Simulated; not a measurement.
# Au and its substituted relatives

Method: DFT PBEsol, scalar-relativistic, plane waves, PAW. Settings: 420 eV cutoff, 18×18×18 k-mesh, Gaussian smearing of 0.10 eV, no spin polarisation.

The relaxed crystal:

```xyz
1
Lattice="0.0000 2.0419 2.0419 2.0419 0.0000 2.0419 2.0419 2.0419 0.0000" Properties=species:S:1:pos:R:3 pbc="T T T"
Au    0.0000    0.0000    0.0000
```

Each substitution replaces an element on all its sites; cell and atoms are then relaxed within the symmetry of the start. The crystals needn't be the stable forms of their compositions. Mesh and smearing follow each crystal's size and gap, and all runs are without spin polarisation.

Energies of formation count from the elements' standard states in the same functional (gases as molecules, bromine and mercury as crystals, carbon as graphite, phosphorus as black phosphorus), at zero temperature and without zero-point motion.

Spin-orbit coupling is left out, which matters for the bands and energies of heavy elements.

Problem. Rank these by volume per atom, smallest first.
A. Pt (Au→Pt)
B. Au (the start)
C. Cu (Au→Cu)
D. Ag (Au→Ag)
E. Hg (Au→Hg)

Solution. C (11.31 Å³), A (15.04 Å³), D (16.66 Å³), B (17.03 Å³), E (23.26 Å³).

Problem. Rank them by formation energy in this structure, most negative first. Some lie within 10 meV/atom of each other, which is a tie at this accuracy.
A. Pt (Au→Pt)
B. Hg (Au→Hg)
C. Au (the start)
D. Ag (Au→Ag)
E. Cu (Au→Cu)

Solution. E (-0.001 eV/atom), D (-0.001 eV/atom), C (0.000 eV/atom), A (0.005 eV/atom), B (0.018 eV/atom).

Run times: 10 of the runs behind this needed 0.79 to 14 s of wall time each (median 5.3 s), on 1 to 4 threads of Intel Xeon Platinum 8259CL (Skylake/Cascade Lake) or Intel Xeon Platinum 8375C (Ice Lake), where recorded. Launch command of the longest: `dft run input.yaml --threads 1 --pin off --max-ram 2560MiB --backend cpu --events-out ev --progress --plain --runs-dir out`. Some hosts were shared with other jobs. The program was a development build.
